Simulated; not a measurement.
## Field gradients at the nuclei in WO₂

The cell is a diffraction structure from the COD whose atoms were relaxed with PBE, the cell held.

```
W O
1.0
     5.57690    0.00000    0.00000
     0.00000    4.89860    0.00000
    -2.89005    0.00000    4.87166
W O
4 8
Cartesian
  1.2433 4.8660 0.0702
  2.8885 2.4167 2.3656
  1.4435 0.0326 4.8014
  -0.2017 2.4819 2.5061
  -0.0466 1.0777 1.1453
  4.1784 3.5270 1.2906
  2.7334 3.8209 3.7264
  -1.4916 1.3716 3.5811
  1.3187 3.4208 1.4493
  2.8131 0.9715 0.9866
  1.3681 1.4778 3.4224
  -0.1263 3.9271 3.8851
```

Atoms are numbered from 1 in the order listed; like atoms form one site, named after its first atom.

All values are calculated (DFT, PBE, plane waves and PAW, with spin–orbit coupling, 420 eV cutoff, Γ-centred 8×8×8 k-points, Fermi–Dirac smearing 0.05 eV), not measured. Start moments as typed (μB): 2 on each W, none on the rest.

Conventions: |V_zz| ≥ |V_yy| ≥ |V_xx|, η = (V_xx − V_yy)/V_zz, C_Q = eQV_zz/h.

17O: I = 5/2, Q = -25.58 mb. Q values from Pyykkö, Mol. Phys. 116, 1328 (2018).

| site | atoms (order as listed) | first shell | V_zz (10²¹ V/m²) | η | C_Q (MHz) |
| --- | --- | --- | --- | --- | --- |
| W | 1, 2, 3, 4 | 6 O at 1.96–2.08 Å | -8.56 | 0.75 | – |
| O5 | 5, 6, 7, 8 | 3 W at 1.96–2.01 Å; also 1 W at 3.20 Å | 3.41 | 0.59 | -2.11 |
| O9 | 9, 10, 11, 12 | 3 W at 2.00–2.08 Å; also 1 W at 3.34 Å | -2.94 | 0.71 | 1.82 |

At O9 V_zz stands upright on the plane through its three neighbours (within 2°).

W has no stable isotope with a ground-state quadrupole moment in the table, so no C_Q is given.

At this cell the PBE pressure is 6 GPa, so with PBE the cell would grow if it were relaxed. With no gap above 0.1 eV, as in a metal, the gradients converge slowly in k; expect changes of a tenth or more on a denser mesh.

Run time: the run behind this (12 atoms in its input) needed 6.6 min of wall time on 4 threads of Intel Xeon Platinum 8259CL (Skylake/Cascade Lake), with a peak memory of 4.7 GiB. The command was `dft run input.yaml --threads 4 --pin off --max-ram 8192MiB --backend cpu --events-out ev --progress --plain --runs-dir out`. The host was shared, and the program was a development build.
